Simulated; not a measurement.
A crystal relaxed with r2SCAN in a PAW code has space group P4/mmm (No. 123) and a = 4.164 Å, c = 4.161 Å.

```json
{"atom": "Xx", "site": "1d", "x": "0.5000", "y": "0.5000", "z": "0.5000"}
{"atom": "Sc", "site": "1a", "x": "0.0000", "y": "0.0000", "z": "0.0000"}
{"atom": "O", "site": "2f", "x": "0.5000", "y": "0.0000", "z": "0.0000"}
{"atom": "F", "site": "1b", "x": "0.0000", "y": "0.0000", "z": "0.5000"}
```

With r2SCAN the valence top lies at A and the conduction bottom at Γ, 3.62 eV higher; the smallest vertical gap, at Γ, is 3.99 eV. The HSE06 gap is indirect, 4.84 eV (A to Γ), below the direct gap of 5.25 eV at Γ. Meshes: r2SCAN 6×6×6, HSE06 4×4×4. r2SCAN's ε∞ is 4.0 along x and y, 3.6 along z.

Question: Which element is Xx?
A. Sr
B. Ca
C. Ba
D. Mg

Answer: C. Xx is Ba: BaScO2F (P4/mmm) from a database of computed structures. Ba is surrounded by 8 O at 2.94 Å and 4 F at 2.94 Å; Sc is surrounded by 2 F at 2.08 Å and 4 O at 2.08 Å; O is surrounded by 2 Sc at 2.08 Å and 4 Ba at 2.94 Å; F is surrounded by 2 Sc at 2.08 Å and 4 Ba at 2.94 Å.

Spin-unpolarised throughout; all numbers are computed.

Spin-orbit coupling is left out.

The meshes of the hybrids are coarse, so their gaps aren't converged to the digits shown.

Run times: 8 timed runs behind this (inputs of 5 atoms) took 1.8 to 59 s of wall time each (median 10 s), on 4 threads of Arm Neoverse V1. Among them: r2SCAN single point, 3.8 s; r2SCAN relaxation, 13 s; HSE06 single point, 39 s. This isn't a like-for-like benchmark. The hosts were shared with other jobs. The program was a development build.
